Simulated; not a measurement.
**Ta2Se**

Method: PBE, scalar-relativistic; collinear spin; PAW, 420 eV, Γ-centred 8×8×4 mesh, 0.05 eV Gaussian smearing. The datasets are the program's generated set soft_2.

```
Ta Se
1.0
     3.39197    0.00000    0.00000
     0.00000    3.39197    0.00000
     0.00000    0.00000   10.53632
Ta Se
4 2
Direct
  0.50000 0.00000 0.77294
  0.00000 0.50000 0.22706
  0.50000 0.00000 0.07206
  0.00000 0.50000 0.92794
  0.50000 0.00000 0.34454
  0.00000 0.50000 0.65546
```

The chain of runs began from a cell as deposited in COD, expanded in volume. The relaxation kept the space group but changed the cell's proportions, one axis by 4 % at equal volume, so the results may not describe the measured structure. The database's entry of this formula in the relaxed cell's space group, P4/nmm, has axes of 3.375 × 3.375 × 9.832 Å and 18.66 Å³/atom (1989), the relaxed one 3.392 × 3.392 × 10.536 Å and 20.20.

Magnetic state: non-magnetic, site spin moments none.

The geometry was relaxed with PBE and stays fixed; the gap of the first row includes a band path, the others are on their meshes. A negative pressure means that the level wants a smaller cell.

```csv
level,k-mesh,gap (eV),P (GPa),rough cost (core-min)
PBE,8×8×4,metal,0.0,–
PBEsol,8×8×4,metal,-5.3,–
r²SCAN,"8×8×4, 500 eV",metal,-2.4,3
"PBE with spin–orbit coupling, moments started along [001]",8×8×4,metal,0.0,7
```

Task: What do the gap and the pressure become under LDA (8×8×4)?

Result: Gap zero (metallic), pressure -8.8 GPa.

**Reading the ladder.**

The pressures rise from LDA over PBEsol to PBE. The gradient terms favour an uneven density and so weaken the binding; PBEsol's are smaller than PBE's, and LDA has none.

The structure is built of weakly bound layers, and this functional has no dispersion term, so their spacing and all that hangs on it (volume, the soft elastic constants, low modes, dielectric constants) are poorly given.

Pressures are a third of the stress tensor's trace; costs are rough, on shared cores (Arm Neoverse V2).
